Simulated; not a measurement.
The system is ZrO2.

```xyz
12
Lattice="5.1487 0.0000 0.0000 0.0000 5.2023 0.0000 -0.8478 0.0000 5.2552" Properties=species:S:1:pos:R:3 pbc="T T T"
Zr    0.8210    2.3946    3.7259
Zr    3.0560    4.9958    4.1568
Zr    3.4799    2.8077    1.5293
Zr    1.2449    0.2065    1.0983
O    -0.3601    0.8766    4.4474
O     4.2372    3.4777    3.4353
O     4.6611    4.3257    0.8077
O     0.0637    1.7246    1.8199
O     1.4816    3.8710    5.1459
O     2.3954    1.2699    2.7369
O     2.8193    1.3313    0.1093
O     1.9055    3.9324    2.5183
```

- Program: an electronic-structure code
- Task: relaxation of cell and atoms
- Functional: PBEsol
- Dispersion: D4
- Potentials or basis: built-in PAW
- Cutoff: 420 eV (not typed: the program's choice for these potentials)
- k mesh: 5 × 5 × 5
- Occupations: fermi-dirac, width 0.05 eV
- Spin: no spin polarisation

At the start: volume 11.73 Å³/atom.

**Question.** Where does the relaxation end?

**Answer.** It ends after 10 steps and the volume is 11.50 Å³/atom (-2.0 %); space group P2_1/c (No. 14, to 0.05 Å).

The path:
```
step  energy change (eV)  largest force (eV/Å)  volume (Å³)
   1              0.0000                0.1525       140.76
   2             -0.0433                0.1108       137.92
   3             -0.0458                0.0693       138.38
   4             -0.0478                0.0553       138.37
   5             -0.0511                0.0301       138.14
   6             -0.0514                0.0163       138.13
   7             -0.0513                0.0003       138.14
   8             -0.0408                0.0006       138.14
   9             -0.0415                0.0014       138.01
  10             -0.0408                0.0014       138.01
```

Final structure:
```
CELL_PARAMETERS angstrom
5.10490 0.00000 -0.01059
0.00000 5.20691 0.00000
-0.85135 0.00000 5.19382
ATOMIC_POSITIONS crystal
Zr 0.27742 0.45738 0.70949
Zr 0.72258 0.95738 0.79051
Zr 0.72258 0.54262 0.29051
Zr 0.27742 0.04262 0.20949
O 0.07310 0.15770 0.83633
O 0.92690 0.65770 0.66367
O 0.92690 0.84230 0.16367
O 0.07310 0.34230 0.33633
O 0.44765 0.74165 0.98100
O 0.55235 0.24165 0.51900
O 0.55235 0.25835 0.01900
O 0.44765 0.75835 0.48100
```

Caveat: the plane-wave basis is chosen anew once the cell has moved, so the energies of steps on either side of that aren't comparable; the pressure holds a Pulay correction of +0.7 GPa for the finite cutoff; the PAW data sets come from PBE, with cores solved anew for the run's functional, which leaves a small shift of forces and pressure.

Run time: the PBEsol+D4 cell relaxation behind this (12 atoms in its input) took 1.9 min on 4 threads of Intel Xeon at 2.5 GHz (Skylake/Cascade Lake), with a peak memory of 0.71 GiB. Launch command: `dft run input.yaml --threads 4 --pin off --max-ram 11264MiB --backend cpu --events-out ev --progress --plain --runs-dir out`. The host was shared with other jobs. The program was a development build.
